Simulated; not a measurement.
Runs of the program on TiNCl. Symmetry: Pmmn, No. 59, orthorhombic system. The conventional cell has a = 3.258 Å, b = 3.937 Å, c = 7.803 Å, α = 90.00°, β = 90.00°, γ = 90.00°. Around Ti (site symmetry mm2) lie 4 N at 2.01 Å. Cl (site symmetry mm2) is surrounded by 2 Ti at 2.42 Å. Around N (site symmetry mm2) lie 4 Ti at 2.01 Å.

```csv
task,level,cutoff (eV),basis error allowed,gap on the mesh (eV),pressure (GPa),largest force (eV/Å)
band structure,LDA,342,0.002 eV/atom,(b),-5.1,0.79
single point,PBEsol,371,0.001 eV/atom,0.56,-1.6,0.68
band structure,PBEsol,343,0.002 eV/atom,0.56,-1.6,0.68
band structure,r2SCAN,343,0.002 eV/atom,(a),0.5,0.55
```

Alike in all rows: potentials or basis all-electron LAPW, scalar-relativistic; no spin polarisation; cell as given; k mesh 8 × 7 × 4; smearing fermi-dirac 0.05 eV.

Task: Fill in the values left out.

Result: (a) 0.89; (b) 0.53.

Caveats: an odd mesh through Γ misses points on the zone boundary, where band edges often lie (some runs).

Not every run made on this cell is shown here.

Time and hardware: 4 timed runs behind this (inputs of 6 atoms) took 26 to 47 s of wall time each, on 4 threads of Arm Neoverse V1 or Intel Xeon Platinum 8488C (Sapphire Rapids). The hosts were shared with other jobs. The program was a development build.
